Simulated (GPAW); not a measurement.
# TiPd2 (Immm) in GPAW: band structure with LDA

Aim: the band structure of TiPd2 with LDA.

All numbers are computed with GPAW 26.7.0; they aren't measurements. Logs are shortened: lines on timing, memory, paths and dates and some standing lists are left out, and cuts for length are marked. The log counts tension as positive stress, the text compression.

## Step 1: The structure

It takes space group Immm (No. 71, orthorhombic). The conventional cell has a = 3.092 Å, b = 3.415 Å, c = 8.651 Å, α = 90.00°, β = 90.00°, γ = 90.00°. Pd (site symmetry mm2) has 5 Ti at 2.68 to 2.96 Å and 5 Pd at 2.73 to 2.80 Å as nearest neighbours. Ti (site symmetry mmm) has 10 Pd at 2.68 to 2.96 Å as nearest neighbours.

The cell comes from a database or a generator and needn't be the stable form of this composition.

## Step 2: Band structure, LDA

Input file run.py:

```python
from ase import Atoms
from ase.dft.bandgap import bandgap
from ase.io import write
from ase.units import GPa
from gpaw import GPAW, PW

atoms = Atoms(['Pd', 'Pd', 'Ti'],
              cell=[[-1.54623163, 1.70745576, 4.32556082],
                    [1.54623163, -1.70745576, 4.32556082],
                    [1.54623163, 1.70745576, -4.32556082]],
              scaled_positions=[[0.34234387, 0.34234387, 0.0],
                                [0.65765613, 0.65765613, 0.0],
                                [0.0, 0.0, 0.0]],
              pbc=True)

calc = GPAW(mode=PW(600),
            xc='LDA',
            kpts={'size': (8, 8, 8), 'gamma': True},
            occupations={'name': 'fermi-dirac', 'width': 0.05},
            nbands=39,
            convergence={'density': 1e-05, 'energy': 1e-05},
            maxiter=150,
            txt='gpaw.txt')
atoms.calc = calc
energy = atoms.get_potential_energy()
forces = atoms.get_forces()
stress = atoms.get_stress()
calc.write('gs.gpw')
write('result.traj', atoms)
print(f'Energy: {energy:.6f} eV')
print('Forces (eV/A):')
print(forces.round(4))
print('Stress (GPa):', (stress / GPa).round(3))
print('Fermi level:', round(calc.get_fermi_level(), 4), 'eV')
print(f'Gap: {bandgap(calc)[0]:.4f} eV, direct: {bandgap(calc, direct=True)[0]:.4f} eV')

path = atoms.cell.bandpath('GXLTWRX1ZGYSW,L1Y,Y1Z', npoints=100, eps=1e-4)
bs_calc = calc.fixed_density(kpts=path, symmetry='off', nbands=54,
                             convergence={'bands': 'CBM+6.0', 'eigenstates': 1e-6}, txt='bands.txt')
bs = bs_calc.band_structure()
bs.write('bs.json')
print(f'Gap on the path: {bandgap(bs_calc)[0]:.4f} eV')
```

Potentials or basis: the program's PAW data sets (release 1.2.1) made for this functional, pw.

On the command line:

```bash
OMP_NUM_THREADS=1 python run.py
```

gpaw.txt:

```text
__  _  _
 | _ |_)|_||  |
 |__||  | ||/\| - 26.7.0

Input parameters:
  mode=PW(ecut=600.0),
  convergence={'density': 1e-05, 'energy': 1e-05},
  kpts=MonkhorstPack(size=(8, 8, 8), gamma=True),
  maxiter=150,
  nbands=39,
  occupations=Occupations(name='fermi-dirac', width=0.05),
  xc=XC(name='LDA')

Diagonalizing LCAO Hamiltonian
Converting LCAO to pw mode

       Pd

       Pd

       Ti

Atoms  # Å, Bohr magnetons
|   | symbol |         x |         y |        z |    initial magnetic moments |
|---|--------|-----------|-----------|----------|-----------------------------|
| 0 |     Pd | -0.000000 | -0.000000 | 2.961658 | ( 0.0000,  0.0000,  0.0000) |
| 1 |     Pd |  0.000000 |  0.000000 | 5.689463 | ( 0.0000,  0.0000,  0.0000) |
| 2 |     Ti |  0.000000 |  0.000000 | 0.000000 | ( 0.0000,  0.0000,  0.0000) |

Unit cell  # Å
| periodic |         x |         y |         z |  lengths |     angles |
|----------|-----------|-----------|-----------|----------|------------|
|      yes | -1.546232 |  1.707456 |  4.325561 | 4.900685 | 143.216384 |
|      yes |  1.546232 | -1.707456 |  4.325561 | 4.900685 | 139.219609 |
|      yes |  1.546232 |  1.707456 | -4.325561 | 4.900685 |  56.074029 |

Number of symmetries: 8
Symmetry operations  # r_c * U_cc + t_c -> r_c
|   | kind |            matrix            |
|---|------|------------------------------|
| 0 |  σ   |  1, 1, 1,  0, 0,-1,  0,-1, 0 |
| 1 |  E   |  1, 0, 0,  0, 1, 0,  0, 0, 1 |
| 2 |  C2  |  0, 1, 0,  1, 0, 0, -1,-1,-1 |
| 3 |  C2  |  0, 0, 1, -1,-1,-1,  1, 0, 0 |
| 4 |  σ   |  0, 0,-1,  1, 1, 1, -1, 0, 0 |
| 5 |  σ   |  0,-1, 0, -1, 0, 0,  1, 1, 1 |
| 6 |  i   | -1, 0, 0,  0,-1, 0,  0, 0,-1 |
| 7 |  C2  | -1,-1,-1,  0, 0, 1,  0, 1, 0 |

BZ-sampling:
  Number of BZ points: 512
  Number of IBZ points: 95

  Monkhorst-Pack size: [8, 8, 8]
  Monkhorst-Pack shift: [0.0625, 0.0625, 0.0625]

K-points  # in reciprocal-cell coordinates
|     |                                coordinates |     weight |
|-----|--------------------------------------------|------------|
|   0 | (  0.00000000,   0.00000000,   0.00000000) | 0.00195312 |
|   1 | (  0.12500000,  -0.12500000,  -0.12500000) | 0.00390625 |
|   2 | (  0.12500000,  -0.12500000,   0.00000000) | 0.00781250 |
|   3 | (  0.12500000,  -0.12500000,   0.12500000) | 0.00390625 |
|   4 | (  0.12500000,   0.00000000,  -0.12500000) | 0.00781250 |
|   5 | (  0.12500000,   0.00000000,   0.00000000) | 0.00781250 |
|   6 | (  0.12500000,   0.12500000,  -0.12500000) | 0.00390625 |
|   7 | (  0.25000000,  -0.25000000,  -0.25000000) | 0.00390625 |
|   8 | (  0.25000000,  -0.25000000,  -0.12500000) | 0.00781250 |
|   9 | (  0.25000000,  -0.25000000,   0.00000000) | 0.00781250 |
| ... |                                            |            |
|  94 | (  0.50000000,   0.50000000,   0.50000000) | 0.00195312 |

Plane wave coefficients: 1542
Cutoff: 600.0 eV

Spin-components: 1 (collinear spins)
Bands:           39
Projectors:      18
Spin-degeneracy: 2
Datatype:        complex128

Parallelization:
  kpt:    1
  domain: 1
  band:   1

Density:
  Valence electrons: 44.0
  Components: 1
  Grid points: [28 28 28]
  Charge: 0.0  # |e|

Potential:
  Grid points: [28 28 28]

species:
  Pd:
    name:    Palladium
    Z:       46.0
    valence: 16
    core:    30
    charge:  0.0  # [|e|]
    compensation charges:
      type: gauss
      rc: 0.38  # [Å]
      lmax: 2
    cutoffs:
      filter: 2.38  # [Å]
      core: 2.28  # [Å]
    projectors
    | kind |    occ | energy [eV] | rcut [Å] |
    |------|--------|-------------|----------|
    |   5s |  0.000 |      -3.604 |    1.228 |
    |   4p |  6.000 |     -51.371 |    1.360 |
    |   5p |  0.000 |      -0.356 |    1.360 |
    |   4d | 10.000 |      -4.308 |    1.228 |
    |    s |        |      23.607 |    1.228 |
    |    d |        |      22.904 |    1.228 |

    Using partial waves for Pd as LCAO basis

  Ti:
    name:    Titanium
    Z:       22.0
    valence: 12
    core:    10
    charge:  0.0  # [|e|]
    compensation charges:
      type: gauss
      rc: 0.38  # [Å]
      lmax: 2
    cutoffs:
      filter: 2.23  # [Å]
      core: 1.02  # [Å]
    projectors
    | kind |    occ | energy [eV] | rcut [Å] |
    |------|--------|-------------|----------|
    |   3s |  2.000 |     -62.257 |    1.270 |
    |   4s |  2.000 |      -4.593 |    1.270 |
    |   3p |  6.000 |     -38.791 |    1.058 |
    |   4p |  0.000 |      -1.536 |    1.058 |
    |   3d |  2.000 |      -4.463 |    1.058 |
    |    d |        |      22.748 |    1.058 |

    Using partial waves for Ti as LCAO basis

Reference energy: -297370.105254  # eV

eigensolver:
  PPCG
  Converge bands: occupied
  niter=2

density mixing:
  MSR1-Mixer
  Pratt-step length: 0.05
  Maximum mixing coefficient: 0.75
  Old densities: 10
  SVD Regularization: 0.005
  Good broyden scale: 1.0
  Trust region scale: 1.0
  Backstep threshold: 4.0
  History deletion threshold: 6.0
  Fourier metric: weight=20.0, sigma=0.015

occupation numbers:
  Fermi-Dirac:
    width: 0.0500  # eV

poisson solver:
  ecut: 4800.0  # eV

xc functional:
  name: None

convergence criteria:
- Maximum integral of absolute [dens]ity change: 1e-05 electrons / valence electron
- Maximum [total energy] change in last 3 cyles: 1e-05 eV / valence electron
- Maximum integral of absolute [eigenst]ate change: 4e-08 eV^2 / valence electron
maximum number of iterations: 150

SCF iterations
|iter     | |      energy | eigst |  dens |
|---------|-|-------------|-------|-------|
|iter:   1| |  -27.873092 | +0.36 |       |
|iter:   2| |  -22.432370 | -1.25 | -0.67 |
|iter:   3| |  -21.076597 | -1.84 | -1.01 |
|iter:   4| |  -20.019202 | -1.50 | -1.16 |
|iter:   5| |  -19.883557 | -2.32 | -1.61 |
|iter:   6| |  -19.841975 | -3.69 | -1.95 |
|iter:   7| |  -19.826775 | -3.60 | -2.18 |
|iter:   8| |  -19.821564 | -4.44 | -2.46 |
|iter:   9| |  -19.821114 | -5.46 | -3.01 |
|iter:  10| |  -19.821091 | -6.38 | -3.61 |
|iter:  11| |  -19.821089c| -7.48c| -4.26 |
|iter:  12| |  -19.821089c| -7.72c| -4.92 |
|iter:  13| |  -19.821089c| -8.45c| -5.73c|

Converged in 13 steps
Energy contributions relative to reference atoms: (reference = -297370.105254)

Energy contributions:
  Kinetic:          -7.310642
  Coulomb:          -3.746850
  Zero:             -0.287865
  External:          0.000000
  Xc:               -8.469121
  Entropy:          -0.013224
  Spinorbit:         0.000000
  ----------------------------
  Free energy:     -19.827701
  Extrapolated:    -19.821089

dipole moment: (-14.241828, -15.726810, 12.095580)  # |e|*Ang

Fermi level: 9.411
Eigenvalues  # (at kpt = [0.000, 0.000, 0.000])
| band index |      eig [eV] | occ [0-2] |
|------------|---------------|-----------|
|          0 |       -47.292 |     2.000 |
|        ... |               |           |
|         14 |         5.881 |     2.000 |
|         15 |         6.210 |     2.000 |
|         16 |         6.474 |     2.000 |
|         17 |         6.840 |     2.000 |
|         18 |         6.973 |     2.000 |
|         19 |         7.155 |     2.000 |
[... 8 lines left out ...]
|         28 |        20.471 |     0.000 |
|         29 |        20.619 |     0.000 |
|        ... |               |           |
|         38 |        30.084 |     0.000 |

No gap
No difference between direct/indirect transitions

Forces  # eV/Ang
|       x |       y |        z |
|---------|---------|----------|
| 0.00000 | 0.00000 |  0.06428 |  # Pd   0
| 0.00000 | 0.00000 | -0.06428 |  # Pd   1
| 0.00000 | 0.00000 |  0.00000 |  # Ti   2

Stress tensor  # eV/Ang^3
|         x |         y |         z |
|-----------|-----------|-----------|
|  0.057927 | -0.000000 |  0.000000 |
| -0.000000 |  0.053629 | -0.000000 |
|  0.000000 | -0.000000 |  0.061826 |

# Writing to gs.gpw (mode='')
```

stdout:

```text
<dir> UserWarning: The angles between your unit-cell vectors are 143.2, 139.2 and 56.1 degrees.  Results may be wrong!  Please Niggli-reduce your unit-cell so that the angles are closer to 90 degrees:

  from ase.build import niggli_reduce
  niggli_reduce(atoms)

  warnings.warn(
Energy: -19.821089 eV
Forces (eV/A):
[[ 0.      0.      0.0643]
 [ 0.      0.     -0.0643]
 [ 0.      0.      0.    ]]
Stress (GPa): [ 9.281  8.592  9.906 -0.     0.    -0.   ]
Fermi level: 9.4112 eV
Gap: 0.0000 eV, direct: 0.0000 eV
Gap on the path: 0.0000 eV
```

bands.txt:

```text
Diagonalizing LCAO Hamiltonian
Converting LCAO to pw mode
convergence criteria:
- Maximum integral of absolute [eigenst]ate change: 1e-06 eV^2 / valence electron
maximum number of iterations: 150

SCF iterations
|iter     | |      energy | eigst |  dens |
|---------|-|-------------|-------|-------|
|iter:   1| |             | +0.48 |       |
[... 105 lines left out ...]
         [ 0.68466509,  0.31533491, -0.31533491],
         [ 0.65828436,  0.34171564, -0.34171564],
         [ 0.63190364,  0.36809636, -0.36809636],
         [ 0.60552291,  0.39447709, -0.39447709],
         [ 0.57914218,  0.42085782, -0.42085782],
         [ 0.55276145,  0.44723855, -0.44723855],
         [ 0.52638073,  0.47361927, -0.47361927],
         [ 0.5       ,  0.5       , -0.5       ]])),
  maxiter=150,
  nbands=54,
  occupations=Occupations(name='fermi-dirac', width=0.05),
  symmetry=Symmetry(point_group=False, time_reversal=False),
  xc=XC(name='LDA')
```

Run time: 5.6 min. Hardware: 1 thread of Intel Xeon at 2.70GHz, shared host; peak memory 0.51 GiB.

Results:

- Free energy: -19.8277 eV
- Pressure: -9.3 GPa
- Largest force: 0.064 eV/Å
- Band gap along the path: none (metal or under the smearing width)

Forces on the atoms (eV/Å):
```
Pd   0.000  0.000  0.064
Pd   0.000  0.000 -0.064
Ti   0.000  0.000  0.000
```

Levels at the corners of the path, in eV from the Fermi level:
```tsv
point	band 18	band 19	band 20	band 21	band 22	band 23	band 24	band 25	band 26	band 27
Γ	-2.57	-2.44	-2.26	-1.44	-0.58	0.61	0.85	1.18	2.17	5.02
X	-1.91	-1.38	-1.29	-0.48	-0.36	0.64	1.30	1.61	1.67	2.31
L	-2.12	-1.69	-1.22	-0.93	-0.93	0.77	1.53	1.64	2.58	4.83
T	-1.82	-1.63	-1.08	-1.00	-0.72	0.47	1.51	1.62	2.39	5.68
W	-1.81	-1.65	-1.15	-0.72	-0.69	-0.49	1.57	2.40	3.43	3.49
R	-2.49	-1.92	-1.29	-0.54	0.60	0.89	1.54	1.71	1.75	2.45
X1	-1.91	-1.38	-1.29	-0.48	-0.36	0.64	1.30	1.61	1.67	2.31
Z	-2.68	-2.09	-2.02	-1.67	-0.70	0.39	1.82	1.89	2.02	2.39
Γ	-2.57	-2.44	-2.26	-1.44	-0.58	0.61	0.85	1.18	2.17	5.02
Y	-1.89	-1.70	-1.16	-1.08	-0.99	-0.47	0.82	1.51	1.84	2.27
S	-2.33	-2.31	-1.53	-1.17	-0.39	0.44	1.06	1.43	1.99	2.37
W	-1.81	-1.65	-1.15	-0.72	-0.69	-0.49	1.57	2.40	3.43	3.49
L1	-2.12	-1.69	-1.22	-0.93	-0.93	0.77	1.53	1.64	2.58	4.83
Y	-1.89	-1.70	-1.16	-1.08	-0.99	-0.47	0.82	1.51	1.84	2.27
Y1	-1.89	-1.70	-1.16	-1.08	-0.99	-0.47	0.82	1.51	1.84	2.27
Z	-2.68	-2.09	-2.02	-1.67	-0.70	0.39	1.82	1.89	2.02	2.39
```

Caveat: the program warned that so skewed a cell can give wrong results.
